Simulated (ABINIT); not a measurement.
The system is NdSb.

```
Nd Sb
1.0
     0.00000    3.16900    3.16900
     3.16900    0.00000    3.16900
     3.16900    3.16900    0.00000
Nd Sb
1 1
Direct
  0.00000 0.00000 0.00000
  0.50000 0.50000 0.50000
```

* Program: ABINIT 10.8.3 (patched build)
* Task: relaxation of cell and atoms
* Functional: LDA
* Potentials or basis: JTH PAW LDA v2.0
* Cutoff: 544 eV
* k mesh: 5 × 5 × 5
* Occupations: fermi-dirac, width 0.05 eV
* Spin: collinear spin, ferromagnetic start
* Starting moments: [3.0, 0.0] μB

At the start: pressure -2.8 GPa; volume 31.82 Å³/atom.

Q: How do energy, volume and symmetry change on relaxing?

A: Over 5 steps the energy falls by 30.0 meV/atom and the volume is 30.22 Å³/atom (-5.0 %); space group Fm-3m (No. 225, to 0.05 Å); moment 3.09 μB per cell.

The path:
```
step  energy change (eV)  largest force (eV/Å)  pressure (GPa)  volume (Å³)
   1              0.0000                0.0000           -2.79        63.65
   2             -0.0088                0.0000           -2.41        63.11
   3             -0.0592                0.0000            0.46        59.93
   4             -0.0600                0.0000            0.03        60.41
   5             -0.0600                0.0000            0.00        60.45
```

Final structure:
```xyz
2
Lattice="0.0000 3.1149 3.1149 3.1149 0.0000 3.1149 3.1149 3.1149 0.0000" Properties=species:S:1:pos:R:3 pbc="T T T"
Nd    0.0000    0.0000    0.0000
Sb    3.1149    3.1149    3.1149
```

Caveat: the magnetic or orbital state may not be the lowest; without U or exact exchange the f levels are misplaced, which can close gaps and shift moments and volumes.

A run of the LDA cell relaxation behind this (2 atoms in its input) took 5.8 min on one thread of Arm Neoverse V2. The command was `abinit run.abi > log 2>&1`. The host was shared, so the time is rough.
